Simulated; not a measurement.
## BP: from supercell energies to defect levels (Co on the B site)

Method: DFT PBE, scalar-relativistic, plane waves, PAW. Run with 420 eV cutoff, 2×2×2 k-mesh, shifted by half a step, Gaussian smearing of 0.01 eV, collinear spin.

Host crystal, relaxed:

```yaml
crystal:
  lattice:
    - [0.00000, 2.27410, 2.27410]
    - [2.27410, 0.00000, 2.27410]
    - [2.27410, 2.27410, 0.00000]
  atoms:
    - { symbol: B, position: [0.00000, 0.00000, 0.00000] }
    - { symbol: P, position: [0.25000, 0.25000, 0.25000] }
```

The Co on the B site was set at (0.000, 0.000, 0.000) of the host cell, in a supercell of 32 sites (376 Å³), relaxed at fixed cell in each charge q. The host's Kohn–Sham gap is 1.25 eV and its static dielectric constant 9.3 (mean). For each charge: the supercell's free energy over the neutral one with q electrons exchanged at the valence band top, F(q) − F(0) + qE_v; the image-charge term; and the term that aligns the potential far from the defect with the host's.

| q | F(q) − F(0) + qE_v (eV) | image charge (eV) | alignment (eV) |
| --- | --- | --- | --- |
| +1 | -0.664 | 0.311 | 0.319 |
| 0 | 0.000 | 0.000 | 0.000 |
| -1 | 0.848 | 0.311 | -0.542 |

Question: Add the terms and find the levels between neighbouring charges, ε(q/q′) = [A(q′) − A(q)]/(q − q′), with and without the two corrections.

Answer: A(q): -0.034 eV for +1, 0.000 eV for 0, 0.617 eV for -1.
| level | corrected (eV over E_v) | uncorrected (eV) |
| --- | --- | --- |
| (+1/0) | 0.03 | 0.66 |
| (0/-1) | 0.62 | 0.85 |

As a check, a point charge in a simple cubic cell of this volume has q²αe²/(2εL) = 0.306 q² eV (e² = 14.40 eV Å, α = 2.837, L = 7.22 Å); the shape of the real cell can change it somewhat. The term grows as q², so it pushes donor levels down and acceptor levels up. The program doubts the alignment for q = +1, -1, so levels beside it are uncertain by about that term.

Question: Which of these charges is lowest with the Fermi level at the valence band top, at mid-gap and at the conduction band bottom?

Answer: The line A(q) + qE_F that lies lowest gives the charge: +1 at E_F = 0.00 eV, -1 at E_F = 0.62 eV, -1 at E_F = 1.25 eV. In charge +1, 0 the cell has partly filled levels, from a carrier spread over the host's bands, a defect level that the small cell broadens into a band, or a degenerate defect level that the symmetric start can't split, so the levels beside it are doubtful. Charges beyond those computed could lie lower near the band edges.

Question: The neutral defect forms at 2.61 eV with atoms taken from and returned to the elements. What are the formation energies at those three Fermi levels, and what share of sites would hold the defect at 1200 K with E_F at mid-gap, if the host still stood at that temperature?

Answer: E_f = E_f(0) + A(q) + qE_F = 2.58, 2.60, 1.98 eV. In the dilute limit the share is exp(−E_f/k_BT) = exp(−2.603/0.1034) = 1.2×10⁻¹¹, leaving out degeneracy and vibrational entropy. Both elements stand at their elemental potentials, a limit that the host or competing compounds often put out of reach. The small cell and the narrow Kohn–Sham gap leave errors of tenths of an eV or more, which change the share by orders of magnitude.

Run times: 7 of the runs behind this (inputs of 2 to 32 atoms) took 0.82 to 47 s of wall time each (median 36 s), on 1 to 8 threads of Arm Neoverse V1 or Arm Neoverse V2 (where recorded). Of these: PBE single point, 1.7 s on 4 threads; PBE relaxation (3 runs), 36 to 47 s each on 4 threads. Launch command of the longest: `dft run input.yaml --threads 4 --pin off --max-ram 6144MiB --backend cpu --events-out ev --progress --plain --runs-dir out`. Each time covers all that its run computed. Some machines were shared, and the program was a development build.
